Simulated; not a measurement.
**Run times of several calculations on TiO2 with arsenic replacing O**

TiO2 with arsenic replacing O, cell charge -1. Cell: 48 atoms, space group Imm2, a = 10.916 Å, b = 10.916 Å, c = 10.916 Å, α = 139.43°, β = 139.43°, γ = 58.71°.

All runs are DFT with the program on 4 threads of AMD EPYC 9R45 96-Core Processor (Zen 5) (x86_64; 16 cores open to the job, memory cap 8.0 GiB, no GPU), a shared host.

Q: Rank the runs by wall time, shortest first.
A. single point at relaxed positions, r2SCAN, 500 eV, 4×4×4 k-points, smearing 0.01 eV
B. single point, PBE, 420 eV, 4×4×4 k-points, smearing 0.01 eV
C. relaxation of the ions, PBE, 420 eV, 4×4×4 k-points, smearing 0.01 eV

A: B (36 s, 3.8 GiB), A (63 s, 5.4 GiB), C (3.1 min, 4.4 GiB).
